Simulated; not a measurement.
## Lattice vibrations of GeSe at Γ at 18 GPa

Theory: DFT LDA, scalar-relativistic, plane waves, PAW. Settings: 420 eV plane-wave cutoff, Γ-centred 14×14×14 mesh, Fermi-Dirac smearing of 0.15 eV. No spin polarisation. Phonons by linear response, acoustic sum rule imposed.

The cell, relaxed at 18 GPa:
```yaml
crystal:
  lattice:
    - [0.00000, 2.59780, 2.59780]
    - [2.59780, 0.00000, 2.59780]
    - [2.59780, 2.59780, 0.00000]
  atoms:
    - { symbol: Ge, position: [0.00000, 0.00000, 0.00000] }
    - { symbol: Se, position: [0.50000, 0.50000, 0.50000] }
```

In a metal, frequencies and elastic constants depend on the k mesh and the smearing, soft modes and shear constants most. Other phases may be more stable at this pressure. A semilocal functional can close a gap that the real compound has.

Q: Is this structure stable against zone-centre distortions?

A: Yes, at Γ: no optical mode is imaginary. Strains and other wave vectors aren't tested by this run.

Q: List the optical modes at Γ (i marks imaginary ones).

A:
```tsv
frequency (meV)	degeneracy
14.3	3
```

This rock-salt form isn't the usual stable structure of the compound at low pressure. The bands overlap by little, and semilocal functionals make gaps too small, so the missing gap can be the functional's error and not a sign of a true metal.

Cost: 1 run of about 0.87 core-minutes, on Arm Neoverse V1 (shared hosts).